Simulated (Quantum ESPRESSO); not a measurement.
# TiSi (Amm2) in Quantum ESPRESSO: notebook

Runs on TiSi. Level: r2SCAN. Tasks: single point, equation of state.

Everything below comes from runs of Quantum ESPRESSO 7.5. Logs are shortened: lines on timing, memory, paths and dates and some standing lists are left out, and cuts for length are marked.

### 1 The crystal as given

Symmetry: Amm2, No. 38, orthorhombic system. Conventional cell: a = 3.799 Å, b = 3.613 Å, c = 4.279 Å, α = 90.00°, β = 90.00°, γ = 90.00°. Ti (site symmetry mm2) has 8 Si at 2.62 to 2.90 Å and 4 Ti at 2.80 Å as nearest neighbours. Si (site symmetry mm2) is surrounded by 8 Ti at 2.62 to 2.90 Å and 4 Si at 2.80 Å.

The cell comes from a database or a generator and needn't be the stable form of this composition.

### 2 Single point, r2SCAN, 13.80 Å³/atom

pw.in

```
&CONTROL
  calculation = 'scf'
  prefix = 'pwscf'
  outdir = './tmp'
  pseudo_dir = './pseudo'
  tstress = .true.
  disk_io = 'nowf'
/
&SYSTEM
  ibrav = 0
  nat = 2
  ntyp = 2
  ecutwfc = 70
  nbnd = 14
  input_dft = 'r2scan'
  occupations = 'smearing'
  smearing = 'fd'
  degauss = 0.00367493
  nosym = .true.
  nr1 = 40
  nr2 = 32
  nr3 = 32
/
&ELECTRONS
  conv_thr = 1d-08
  electron_maxstep = 120
  mixing_beta = 0.5
/
ATOMIC_SPECIES
Ti    47.8670 Ti_ONCV_PBE-1.2.upf
Si    28.0850 Si_ONCV_PBE-1.2.upf
CELL_PARAMETERS angstrom
   3.7213976681    0.0000000000    0.0000000000
   0.0000000000    1.7698152839    2.0958058675
   0.0000000000   -1.7698152839    2.0958058675
ATOMIC_POSITIONS crystal
Ti     0.0000000000    0.0448360000    0.0448360000
Si     0.5000000000    0.5566640000    0.5566640000
K_POINTS automatic
6 8 8 0 0 0
```

Potentials or basis: SG15 PBE 1.2.

Launch:

```bash
$ OMP_NUM_THREADS=1 mpirun -n 2 pw.x -nk 2 -in pw.in > pw.out
```

pw.out:

```text
This program is part of the open-source Quantum ESPRESSO suite
     for quantum simulation of materials; please cite
         "P. Giannozzi et al., J. Phys.:Condens. Matter 21 395502 (2009);
         "P. Giannozzi et al., J. Phys.:Condens. Matter 29 465901 (2017);
         "P. Giannozzi et al., J. Chem. Phys. 152 154105 (2020);
     in publications or presentations arising from this work. More details at

     IMPORTANT: XC functional enforced from input :
     Exchange-correlation= R2SCAN
                           (   0   0   0   0   0 497 498)
     Any further DFT definition will be discarded
     Please, verify this is what you really want

     K-points division:     npool     =       2
     Subspace diagonalization in iterative solution of the eigenvalue problem:
     a serial algorithm will be used

     G-vector sticks info
     --------------------
     sticks:   dense  smooth     PW     G-vecs:    dense   smooth      PW
     Sum         811     811    251                14777    14777    2535

     Using Slab Decomposition

     bravais-lattice index     =            0
     lattice parameter (alat)  =       7.0324  a.u.
     unit-cell volume          =     186.2995 (a.u.)^3
     number of atoms/cell      =            2
     number of atomic types    =            2
     number of electrons       =        16.00
     number of Kohn-Sham states=           14
     kinetic-energy cutoff     =      70.0000  Ry
     charge density cutoff     =     280.0000  Ry
     scf convergence threshold =      1.0E-08
     mixing beta               =       0.5000
     number of iterations used =            8  plain     mixing
     Exchange-correlation= R2SCAN
                           (   0   0   0   0   0 497 498)

     celldm(1)=   7.032422  celldm(2)=   0.000000  celldm(3)=   0.000000
     celldm(4)=   0.000000  celldm(5)=   0.000000  celldm(6)=   0.000000

     crystal axes: (cart. coord. in units of alat)
               a(1) = (   1.000000   0.000000   0.000000 )
               a(2) = (   0.000000   0.475578   0.563177 )
               a(3) = (   0.000000  -0.475578   0.563177 )

     reciprocal axes: (cart. coord. in units 2 pi/alat)
               b(1) = (  1.000000  0.000000 -0.000000 )
               b(2) = ( -0.000000  1.051352  0.887820 )
               b(3) = (  0.000000 -1.051352  0.887820 )

     PseudoPot. # 1 for Ti read from file:
     Ti_ONCV_PBE-1.2.upf
     Pseudo is Norm-conserving, Zval = 12.0
     Generated using ONCVPSP code by D. R. Hamann
     Using radial grid of  602 points,  6 beta functions with:
                l(1) =   0
                l(2) =   0
                l(3) =   1
                l(4) =   1
                l(5) =   2
                l(6) =   2

     PseudoPot. # 2 for Si read from file:
     Si_ONCV_PBE-1.2.upf
     Pseudo is Norm-conserving, Zval =  4.0
     Generated using ONCVPSP code by D. R. Hamann
     Using radial grid of  602 points,  4 beta functions with:
                l(1) =   0
                l(2) =   0
                l(3) =   1
                l(4) =   1

     atomic species   valence    mass     pseudopotential
     Ti               12.00    47.86700     Ti( 1.00)
     Si                4.00    28.08500     Si( 1.00)

     No symmetry found

   Cartesian axes

     site n.     atom                  positions (alat units)
         1        Ti     tau(   1) = (   0.0000000  -0.0000000   0.0505012  )
         2        Si     tau(   2) = (   0.5000000  -0.0000000   0.6270008  )

     number of k points=   196  Fermi-Dirac smearing, width (Ry)=  0.0037

     Number of k-points >= 100: set verbosity='high' to print them.

     Dense  grid:    14777 G-vectors     FFT dimensions: (  40,  32,  32)

     WARNING: libxc functional with ID  497 depends
      on external parameters: check the user_guide of
      QE if you need to modify them or to check their
      default values.

     WARNING: libxc functional with ID  498 depends
      on external parameters: check the user_guide of
      QE if you need to modify them or to check their
      default values.

     Initial potential from superposition of free atoms

     starting charge      15.8440, renormalised to      16.0000
     Starting wfcs are random

     Self-consistent Calculation

     iteration #  1     ecut=    70.00 Ry     beta= 0.50
     Davidson diagonalization with overlap
     ethr =  1.00E-02,  avg # of iterations =  9.8

     total energy              =    -123.29686483 Ry
     estimated scf accuracy    <      11.64709089 Ry

     iteration #  2     ecut=    70.00 Ry     beta= 0.50
     Davidson diagonalization with overlap
     ethr =  1.00E-02,  avg # of iterations =  1.0

     total energy              =    -123.33546966 Ry
     estimated scf accuracy    <       2.52074854 Ry

     iteration #  3     ecut=    70.00 Ry     beta= 0.50
     Davidson diagonalization with overlap
     ethr =  1.00E-02,  avg # of iterations =  1.0

     total energy              =    -123.32999671 Ry
     estimated scf accuracy    <       0.42929029 Ry

     iteration #  4     ecut=    70.00 Ry     beta= 0.50
     Davidson diagonalization with overlap
     ethr =  2.68E-03,  avg # of iterations =  1.0

     total energy              =    -123.35679418 Ry
     estimated scf accuracy    <       0.02014331 Ry

     iteration #  5     ecut=    70.00 Ry     beta= 0.50
     Davidson diagonalization with overlap
     ethr =  1.26E-04,  avg # of iterations =  2.0

     total energy              =    -123.35809692 Ry
     estimated scf accuracy    <       0.00076179 Ry

     iteration #  6     ecut=    70.00 Ry     beta= 0.50
     Davidson diagonalization with overlap
     ethr =  4.76E-06,  avg # of iterations =  4.3

     total energy              =    -123.35813674 Ry
     estimated scf accuracy    <       0.00007318 Ry

     iteration #  7     ecut=    70.00 Ry     beta= 0.50
     Davidson diagonalization with overlap
     ethr =  4.57E-07,  avg # of iterations =  1.5

     total energy              =    -123.35814093 Ry
     estimated scf accuracy    <       0.00000129 Ry

     iteration #  8     ecut=    70.00 Ry     beta= 0.50
     Davidson diagonalization with overlap
     ethr =  8.09E-09,  avg # of iterations =  3.2

     total energy              =    -123.35814131 Ry
     estimated scf accuracy    <       0.00000014 Ry

     iteration #  9     ecut=    70.00 Ry     beta= 0.50
     Davidson diagonalization with overlap
     ethr =  8.82E-10,  avg # of iterations =  1.9

     End of self-consistent calculation

     Number of k-points >= 100: set verbosity='high' to print the bands.

     the Fermi energy is    14.4400 ev

!    total energy              =    -123.35814132 Ry
     estimated scf accuracy    <          5.6E-09 Ry
     smearing contrib. (-TS)   =      -0.00078420 Ry
     internal energy E=F+TS    =    -123.35735712 Ry

     The total energy is F=E-TS. E is the sum of the following terms:
     one-electron contribution =     -42.64630139 Ry
     hartree contribution      =      28.14164135 Ry
     xc contribution           =     -16.98884009 Ry
     ewald contribution        =     -91.86385699 Ry

     convergence has been achieved in   9 iterations

     Computing stress (Cartesian axis) and pressure

          total   stress  (Ry/bohr**3)                   (kbar)     P=       84.41
   0.00069998   0.00000000  -0.00000000          102.97        0.00       -0.00
   0.00000000   0.00069971   0.00000000            0.00      102.93        0.00
  -0.00000000   0.00000000   0.00032180           -0.00        0.00       47.34

=------------------------------------------------------------------------------=
   JOB DONE.
=------------------------------------------------------------------------------=
```

Wall time 82 s (2 MPI ranks of Intel Xeon Platinum 8488C (Sapphire Rapids), shared host); peak memory 0.2 GiB.

What came out:

- Free energy: -1678.3730 eV
- Pressure: 8.4 GPa
- Band gap on the k mesh: none (metal or under the smearing width)

Caveat: the potentials were made for another functional, which shifts forces and pressure.

### 3 Single point, r2SCAN, 14.10 Å³/atom

pw.in: that of step 2 with these lines changed.

```diff
@@ -32,5 +32,5 @@
 CELL_PARAMETERS angstrom
-   3.7213976681    0.0000000000    0.0000000000
-   0.0000000000    1.7698152839    2.0958058675
-   0.0000000000   -1.7698152839    2.0958058675
+   3.7476055574    0.0000000000    0.0000000000
+   0.0000000000    1.7822791824    2.1105655500
+   0.0000000000   -1.7822791824    2.1105655500
 ATOMIC_POSITIONS crystal
```

Potentials or basis: SG15 PBE 1.2.

Launch:

```bash
$ OMP_NUM_THREADS=1 mpirun -n 2 pw.x -nk 2 -in pw.in > pw.out
```

Wall time 80 s (2 MPI ranks of Intel Xeon Platinum 8488C (Sapphire Rapids), shared host); peak memory 0.2 GiB.

The run converged. Its results:

| Property | Result |
| --- | --- |
| Free energy | -1678.3975 eV |
| Pressure | 4.9 GPa |
| Band gap on the k mesh | none (metal or under the smearing width) |

Caveat: the potentials were made for another functional, which shifts forces and pressure.

### 4 Single point, r2SCAN, 14.39 Å³/atom

pw.in: that of step 3 with these lines changed.

```diff
@@ -32,5 +32,5 @@
 CELL_PARAMETERS angstrom
-   3.7476055574    0.0000000000    0.0000000000
-   0.0000000000    1.7822791824    2.1105655500
-   0.0000000000   -1.7822791824    2.1105655500
+   3.7734519297    0.0000000000    0.0000000000
+   0.0000000000    1.7945711514    2.1251216345
+   0.0000000000   -1.7945711514    2.1251216345
 ATOMIC_POSITIONS crystal
```

Launch:

```bash
$ OMP_NUM_THREADS=1 mpirun -n 2 pw.x -nk 2 -in pw.in > pw.out
```

Wall time 76 s (2 MPI ranks of Intel Xeon Platinum 8488C (Sapphire Rapids), shared host); peak memory 0.2 GiB.

Results (log left out):

- Free energy: -1678.4096 eV
- Pressure: 1.7 GPa
- Band gap on the k mesh: none (metal or under the smearing width)

Caveat: the potentials were made for another functional, which shifts forces and pressure.

### 5 Single point, r2SCAN, 14.68 Å³/atom

pw.in: that of step 4 with these lines changed.

```diff
@@ -32,5 +32,5 @@
 CELL_PARAMETERS angstrom
-   3.7734519297    0.0000000000    0.0000000000
-   0.0000000000    1.7945711514    2.1251216345
-   0.0000000000   -1.7945711514    2.1251216345
+   3.7989490000    0.0000000000    0.0000000000
+   0.0000000000    1.8066970000    2.1394810000
+   0.0000000000   -1.8066970000    2.1394810000
 ATOMIC_POSITIONS crystal
```

Launch:

```bash
$ OMP_NUM_THREADS=1 mpirun -n 2 pw.x -nk 2 -in pw.in > pw.out
```

Run time: 88 s. Hardware: 2 MPI ranks of Intel Xeon Platinum 8488C (Sapphire Rapids), shared host; peak memory 0.22 GiB.

The run converged. Its results:

| Quantity | Value |
| --- | --- |
| Free energy | -1678.4105 eV |
| Pressure | -1.2 GPa |
| Band gap on the k mesh | none (metal or under the smearing width) |

Caveat: the potentials were made for another functional, which shifts forces and pressure.

### 6 Single point, r2SCAN, 14.98 Å³/atom

pw.in: that of step 5 with these lines changed.

```diff
@@ -32,5 +32,5 @@
 CELL_PARAMETERS angstrom
-   3.7989490000    0.0000000000    0.0000000000
-   0.0000000000    1.8066970000    2.1394810000
-   0.0000000000   -1.8066970000    2.1394810000
+   3.8241083359    0.0000000000    0.0000000000
+   0.0000000000    1.8186622295    2.1536501613
+   0.0000000000   -1.8186622295    2.1536501613
 ATOMIC_POSITIONS crystal
```

Potentials or basis: SG15 PBE 1.2.

Launch:

```bash
$ OMP_NUM_THREADS=1 mpirun -n 2 pw.x -nk 2 -in pw.in > pw.out
```

Run time: 83 s. Hardware: 2 MPI ranks of Intel Xeon Platinum 8488C (Sapphire Rapids), shared host; peak memory 0.22 GiB.

It converged, with:

- Free energy: -1678.4012 eV
- Pressure: -3.8 GPa
- Band gap on the k mesh: none (metal or under the smearing width)

Caveat: the potentials were made for another functional, which shifts forces and pressure.

### 7 Single point, r2SCAN, 15.27 Å³/atom

pw.in: that of step 6 with these lines changed.

```diff
@@ -32,5 +32,5 @@
 CELL_PARAMETERS angstrom
-   3.8241083359    0.0000000000    0.0000000000
-   0.0000000000    1.8186622295    2.1536501613
-   0.0000000000   -1.8186622295    2.1536501613
+   3.8489409040    0.0000000000    0.0000000000
+   0.0000000000    1.8304720554    2.1676352944
+   0.0000000000   -1.8304720554    2.1676352944
 ATOMIC_POSITIONS crystal
```

Launch:

```bash
$ OMP_NUM_THREADS=1 mpirun -n 2 pw.x -nk 2 -in pw.in > pw.out
```

It took 86 s on 2 MPI ranks of Intel Xeon Platinum 8488C (Sapphire Rapids), shared host; peak memory 0.22 GiB.

It converged, with:

| Quantity | Value |
| --- | --- |
| Free energy | -1678.3828 eV |
| Pressure | -6.2 GPa |
| Band gap on the k mesh | none (metal or under the smearing width) |

Caveat: the potentials were made for another functional, which shifts forces and pressure.

### 8 Single point, r2SCAN, 15.57 Å³/atom

pw.in: that of step 7 with these lines changed.

```diff
@@ -32,5 +32,5 @@
 CELL_PARAMETERS angstrom
-   3.8489409040    0.0000000000    0.0000000000
-   0.0000000000    1.8304720554    2.1676352944
-   0.0000000000   -1.8304720554    2.1676352944
+   3.8734571121    0.0000000000    0.0000000000
+   0.0000000000    1.8421314274    2.1814422609
+   0.0000000000   -1.8421314274    2.1814422609
 ATOMIC_POSITIONS crystal
```

Launch:

```bash
$ OMP_NUM_THREADS=1 mpirun -n 2 pw.x -nk 2 -in pw.in > pw.out
```

It took 89 s on 2 MPI ranks of Intel Xeon Platinum 8488C (Sapphire Rapids), shared host; peak memory 0.22 GiB.

Results (log left out):

```yaml
Free_energy: -1678.3562 eV
Pressure: -8.3 GPa
Band_gap_on_the_k_mesh: none (metal or under the smearing width)
```

Caveat: the potentials were made for another functional, which shifts forces and pressure.

### 9 Equation of state, r2SCAN

Potentials or basis: SG15 PBE 1.2.

No new run: the results of the series are fitted here.

What came out:

- Equilibrium volume: 14.56 Å³/atom
- Bulk modulus at fixed shape and positions: 143 GPa
- Pressure derivative of the bulk modulus: 4.0

Energy against volume, from the lowest point:
```tsv
volume (Å³/atom)	energy (meV/atom)
13.803	18.72
14.097	6.50
14.391	0.45
14.684	0.00
14.978	4.62
15.272	13.81
15.566	27.13
```

Caveat: the potentials were made for another functional, which shifts forces and pressure; the cell was scaled at fixed shape and fractional positions, which overstates the stiffness of a crystal with free parameters, most of all of layers and chains.
